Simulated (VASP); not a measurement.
# SrAl4 (I4/mmm) in VASP: single point with PBE

Aim: the single point of SrAl4 with PBE.

All numbers are computed with VASP 6.6.1; they aren't measurements. Logs are shortened: lines on timing, memory, paths and dates and some standing lists are left out, and cuts for length are marked.

## 1. The cell of the first run

The structure is tetragonal, space group I4/mmm (No. 139). Conventional cell: a = 4.459 Å, b = 4.459 Å, c = 11.258 Å, α = 90.00°, β = 90.00°, γ = 90.00°. Sr (site symmetry 4/mmm) has 18 Al at 3.41 to 4.32 Å and 4 Sr at 4.46 Å within 4.5 Å. Within 3.6 Å of Al (site symmetry -4m2) lie 8 Al at 2.69 to 3.15 Å and 4 Sr at 3.59 Å. Within 3.5 Å of Al (site symmetry 4mm) lie 5 Al at 2.62 to 2.69 Å and 4 Sr at 3.41 Å.

## 2. Single point, PBE

INCAR

```
SYSTEM = SrAl4
PREC = Accurate ; ENCUT = 520
EDIFF = 1E-6 ; ISMEAR = 0
SIGMA = 0.1 ; LREAL = .FALSE.
LASPH = .TRUE. ; NELM = 100
ALGO = Fast ; ISIF = 2
LWAVE = .FALSE. ; LCHARG = .FALSE.
GGA = PE ; NBANDS = 19
```

KPOINTS

```
Automatic mesh
0
G
  12 12 12
  0 0 0
```

POSCAR

```
SrAl4
1.0
   -2.2294470414      2.2294470414      5.6287876728
    2.2294470414     -2.2294470414      5.6287876728
    2.2294470414      2.2294470414     -5.6287876728
Sr Al
1 4
Direct
    0.0000000000      0.0000000000      0.0000000000
    0.7500000000      0.2500000000      0.5000000000
    0.2500000000      0.7500000000      0.5000000000
    0.3837645872      0.3837645872      0.0000000000
    0.6162354128      0.6162354128      0.0000000000
```

Potentials or basis: VASP PAW PBE potentials, release 64 (Sr_sv, Al).

The run is started by

```sh
cat potpaw_PBE.64/Sr_sv/POTCAR potpaw_PBE.64/Al/POTCAR > POTCAR
mpirun -np 1 vasp_std > vasp.out
```

OUTCAR:

```text
SYSTEM = SrAl4
   PREC = Accurate
   ENCUT = 520
   EDIFF = 1E-6
   ISMEAR = 0
   LREAL = .FALSE.
   LASPH = .TRUE.
   NELM = 100
   ISIF = 2
   GGA = PE

 ion  position               nearest neighbor table
   1  0.000  0.000  0.000-   5 3.41   5 3.41   5 3.41   4 3.41   5 3.41   4 3.41   4 3.41   4 3.41
                             2 3.59   3 3.59   2 3.59   3 3.59   2 3.59   2 3.59   3 3.59   3 3.59
   2  0.750  0.250  0.500-   4 2.69   5 2.69   4 2.69   5 2.69   3 3.15   3 3.15   3 3.15   3 3.15
                             1 3.59   1 3.59   1 3.59   1 3.59
   3  0.250  0.750  0.500-   4 2.69   5 2.69   4 2.69   5 2.69   2 3.15   2 3.15   2 3.15   2 3.15
                             1 3.59   1 3.59   1 3.59   1 3.59
   4  0.384  0.384  0.000-   5 2.62   3 2.69   2 2.69   3 2.69   2 2.69   1 3.41   1 3.41   1 3.41
                             1 3.41
   5  0.616  0.616  0.000-   4 2.62   2 2.69   3 2.69   2 2.69   3 2.69   1 3.41   1 3.41   1 3.41
                             1 3.41

  LATTYP: Found a body centered tetragonal cell.
 ALAT       =     4.4588940828
 C/A-ratio  =     2.5247460775

  Lattice vectors:

 A1 = (  -2.2294470414,   2.2294470414,   5.6287876728)
 A2 = (   2.2294470414,  -2.2294470414,   5.6287876728)
 A3 = (   2.2294470414,   2.2294470414,  -5.6287876728)

Analysis of symmetry for initial positions (statically):
=====================================================================
 Subroutine PRICEL returns:
 Original cell was already a primitive cell.

 Routine SETGRP: Setting up the symmetry group for a
 body centered tetragonal supercell.

 Subroutine GETGRP returns: Found 16 space group operations
 (whereof 16 operations were pure point group operations)
 out of a pool of 16 trial point group operations.

The static configuration has the point symmetry D_4h.

Analysis of symmetry for dynamics (positions and initial velocities):
=====================================================================
 Subroutine PRICEL returns:
 Original cell was already a primitive cell.

 Routine SETGRP: Setting up the symmetry group for a
 body centered tetragonal supercell.

 Subroutine GETGRP returns: Found 16 space group operations
 (whereof 16 operations were pure point group operations)
 out of a pool of 16 trial point group operations.

The dynamic configuration has the point symmetry D_4h.

 Subroutine INISYM returns: Found 16 space group operations
 (whereof 16 operations are pure point group operations),
 and found     1 'primitive' translations

----------------------------------------------------------------------------------------

                                     Primitive cell

  volume of cell :     111.9101

  direct lattice vectors                    reciprocal lattice vectors
    -2.229447041  2.229447041  5.628787673     0.000000000  0.224270858  0.088829075
     2.229447041 -2.229447041  5.628787673     0.224270858  0.000000000  0.088829075
     2.229447041  2.229447041 -5.628787673     0.224270858  0.224270858  0.000000000

  length of vectors
     6.451675665  6.451675665  6.451675665     0.241221935  0.241221935  0.317166888

  position of ions in fractional coordinates (direct lattice)
     0.000000000  0.000000000  0.000000000
     0.750000000  0.250000000  0.500000000
     0.250000000  0.750000000  0.500000000
     0.383764587  0.383764587  0.000000000
     0.616235413  0.616235413  0.000000000

  ion indices of the primitive-cell ions
   primitive index   ion index
                 1           1
                 2           2
                 3           3
                 4           4
                 5           5

----------------------------------------------------------------------------------------

 KPOINTS: Automatic mesh

Automatic generation of k-mesh.
 Grid dimensions read from file:
 generate k-points for:   12   12   12

 Generating k-lattice:

  Cartesian coordinates                     Fractional coordinates (reciprocal lattice)
     0.000000000  0.018689238  0.007402423     0.083333333 -0.000000000  0.000000000
     0.018689238  0.000000000  0.007402423    -0.000000000  0.083333333  0.000000000
     0.018689238  0.018689238  0.000000000     0.000000000  0.000000000  0.083333333

  Length of vectors
     0.020101828  0.020101828  0.026430574

  Shift w.r.t. Gamma in fractional coordinates (k-lattice)
     0.000000000  0.000000000  0.000000000

 Subroutine IBZKPT returns following result:
 ===========================================

 Found    163 irreducible k-points:

 Following reciprocal coordinates:
            Coordinates               Weight
  0.000000  0.000000  0.000000      1.000000
  0.083333 -0.000000  0.000000      8.000000
  0.166667 -0.000000  0.000000      8.000000
  0.250000 -0.000000  0.000000      8.000000
  0.333333 -0.000000  0.000000      8.000000
  0.416667 -0.000000  0.000000      8.000000
[... 16 lines left out ...]
  0.500000  0.166667  0.000000     16.000000
 -0.416667  0.166667 -0.000000     16.000000
 [... further k-points ...]
   k-points           NKPTS =    163   k-points in BZ     NKDIM =    163   number of bands    NBANDS=     19
   number of dos      NEDOS =    301   number of ions     NIONS =      5
   total plane-waves  NPLWV = 110592
   dimension x,y,z NGX =    48 NGY =   48 NGZ =   48
   dimension x,y,z NGXF=    96 NGYF=   96 NGZF=   96
   ions per type =               1   4
   NGX,Y,Z   is equivalent  to a cutoff of  12.37, 12.37, 12.37 a.u.
   NGXF,Y,Z  is equivalent  to a cutoff of  24.74, 24.74, 24.74 a.u.
 SYSTEM =  SrAl4
   PREC   = accura    normal or accurate (medium, high low for compatibility)
   ISTART =      0    job   : 0-new  1-cont  2-samecut
   ICHARG =      2    charge: 1-file 2-atom 10-const
   ISPIN  =      1    spin polarized calculation?
   LNONCOLLINEAR =      F non collinear calculations
   LSORBIT =      F    spin-orbit coupling
   LASPH  =      T    aspherical Exc in radial PAW
   ENCUT  =  520.0 eV  38.22 Ry    6.18 a.u.  12.00 12.00 12.00*2*pi/ulx,y,z
   NELM   =    100;   NELMIN=  2; NELMDL= -5     # of ELM steps
   EDIFF  = 0.1E-05   stopping-criterion for ELM
   LREAL  =      F    real-space projection
   EDIFFG = 0.1E-04   stopping-criterion for IOM
   NSW    =      0    number of steps for IOM
   IBRION =     -1    ionic relax: 0-MD 1-quasi-New 2-CG
   NFREE  =      0    steps in history (QN), initial steepest desc. (CG)
   ISIF   =      2    stress and relaxation
   ISYM   =      2    0-nonsym 1-usesym 2-fastsym
   POTIM  = 0.5000    time-step for ionic-motion
   TEBEG  =    0.0;   TEEND  =   0.0 temperature during run
   PSTRESS=    0.0 pullay stress
   NELECT =      22.0000    total number of electrons
   NUPDOWN=      -1.0000    fix difference up-down
   EMIN   =  10.00;   EMAX   =-10.00  energy-range for DOS
   EFERMI =   0.00;   METHOD = LEGACY
   ISMEAR =     0;   SIGMA  =   0.10  broadening in eV -4-tet -1-fermi 0-gaus
   EFERMI_NEDOS =   21; number of points for ismear=-14 and -15
   IALGO  =     68    algorithm
   IMIX   =      4    mixing-type and parameters
     AMIX     =   0.40;   BMIX     =  1.00
     AMIX_MAG =   1.60;   BMIX_MAG =  1.00
  volume/ion in A,a.u.               =      22.38       151.04
  Fermi-wavevector in a.u.,A,eV,Ry     =   0.951903  1.798836 12.328500  0.906119
  Thomas-Fermi vector in A             =   2.080416
   LORBIT       =      0    0 simple, 1 ext, 2 COOP (PROOUT), +10 PAW based schemes
   GGA     = PE    functional components
   LHFCALC =     F    Hartree Fock is set to
   AEXX    =    0.0000 exact exchange contribution
   IVDW    =     0    specifies the selected vdW correction
   LEPSILON=     F    determine dielectric tensor
   LRPA    =     F    only Hartree local field effects (RPA)
 non-spin polarized calculation
 RMM-DIIS sequential band-by-band and
 Gauss-broadening in eV      SIGMA  =   0.10
  energy-cutoff  :      520.00
  volume of cell :      111.91
 maximum number of plane-waves:      3041
   NGX = 23   NGY = 23   NGZ = 23

 number of electron      22.0000000 magnetization

 Free energy of the ion-electron system (eV)
  ---------------------------------------------------
  ext. energy  EPLUGINS =         0.00000000
  ---------------------------------------------------
  free energy    TOTEN  =       -17.75129628 eV

  energy without entropy =      -17.74421059  energy(sigma->0) =      -17.74775343

 E-fermi :   5.3507     XC(G=0):  -9.3356

 val. band max:        5.3346467702   @ k =  -0.0833  -0.4167   0.0833
 cond. band min:       5.3511837044   @ k =   0.5000  -0.0000   0.0000
 fundamental gap:      0.0165369343
 Fermi energy:         5.3506964428

 k-point     1 :       0.0000    0.0000    0.0000
  band No.  band energies     occupation
      1     -30.2193      2.00000
      2     -12.3124      2.00000
      3     -12.2346      2.00000
      4     -12.2346      2.00000
      5      -3.8785      2.00000
      6       0.8078      2.00000
[... 11 lines left out ...]
     18      10.1706      0.00000
     19      10.6767      0.00000

 k-point     2 :       0.0833   -0.0000    0.0000
  band No.  band energies     occupation
      1     -30.2191      2.00000
      2     -12.3118      2.00000
      3     -12.2413      2.00000
      4     -12.2339      2.00000
      5      -3.8176      2.00000
      6       0.5934      2.00000
[... 11 lines left out ...]
     18      10.0668      0.00000
     19      10.2194      0.00000

 k-point     3 :       0.1667   -0.0000    0.0000
  band No.  band energies     occupation
      1     -30.2185      2.00000
      2     -12.3102      2.00000
      3     -12.2595      2.00000
      4     -12.2321      2.00000
      5      -3.6374      2.00000
      6       0.2920      2.00000
[... 434 lines left out ...]
      1     -30.2154      2.00000
      2     -12.3280      2.00000
      3     -12.3003      2.00000
      4     -12.2472      2.00000
      5      -1.8739      2.00000
      6      -1.5561      2.00000
[... 11 lines left out ...]
     18      10.0061      0.00000
     19      10.1206      0.00000

 k-point    24 :      -0.4167    0.1667   -0.0000
  band No.  band energies     occupation
      1     -30.2156      2.00000
      2     -12.3217      2.00000
      3     -12.3004      2.00000
      4     -12.2479      2.00000
      5      -2.3699      2.00000
      6      -0.9823      2.00000
[... 11 lines left out ...]
     18       9.6759      0.00000
     19      10.0565      0.00000

 [... further k-points ...]

------------------------ aborting loop because EDIFF is reached ----------------------------------------

  FORCE on cell =-STRESS in cart. coord.  units (eV):
  Direction    XX          YY          ZZ          XY          YZ          ZX
  --------------------------------------------------------------------------------------
  -------------------------------------------------------------------------------------
  Total        0.0174144      0.0174144      0.0109718      0.0000000      0.0000000     -0.0000000
  in kB        0.2493160      0.2493160      0.1570788      0.0000000      0.0000000     -0.0000000
  external PRESSURE =       0.2185703 kB  Pullay stress =       0.0000000 kB

 VOLUME and BASIS-vectors are now :
 -----------------------------------------------------------------------------
  energy-cutoff  :      520.00
  volume of cell :      111.91
      direct lattice vectors                 reciprocal lattice vectors
    -2.229447041  2.229447041  5.628787673     0.000000000  0.224270858  0.088829075
     2.229447041 -2.229447041  5.628787673     0.224270858  0.000000000  0.088829075
     2.229447041  2.229447041 -5.628787673     0.224270858  0.224270858  0.000000000

 POSITION                                       TOTAL-FORCE (eV/Angst)
 -----------------------------------------------------------------------------------
      0.00000      0.00000      0.00000         0.000000      0.000000     -0.000000
      0.00000      2.22945      2.81439         0.000000      0.000000     -0.000000
      2.22945      0.00000      2.81439         0.000000      0.000000     -0.000000
      0.00000      0.00000      4.32026         0.000000      0.000000     -0.002926
      0.00000      0.00000      6.93732        -0.000000     -0.000000      0.002926
 -----------------------------------------------------------------------------------
    total drift:                                0.000000     -0.000000     -0.000000

  FREE ENERGIE OF THE ION-ELECTRON SYSTEM (eV)
  ---------------------------------------------------
  free  energy   TOTEN  =       -17.7512962785 eV

  energy  without entropy=      -17.7442105885  energy(sigma->0) =      -17.74775343
```

Run time: 6.7 min. Hardware: 1 thread of Intel Xeon Platinum 8559C (Emerald Rapids), shared host; peak memory 0.55 GiB.

What came out:

| Property | Result |
| --- | --- |
| Free energy | -17.7513 eV |
| Pressure | 0.0 GPa |
| Band gap on the k mesh | zero (bands 11 and 12 overlap by 0.49 eV) |

Forces in eV/Å, atoms in the order of the input:
```
Sr   0.000  0.000  0.000
Al   0.000  0.000  0.000
Al   0.000  0.000  0.000
Al   0.000  0.000 -0.003
Al   0.000  0.000  0.003
```
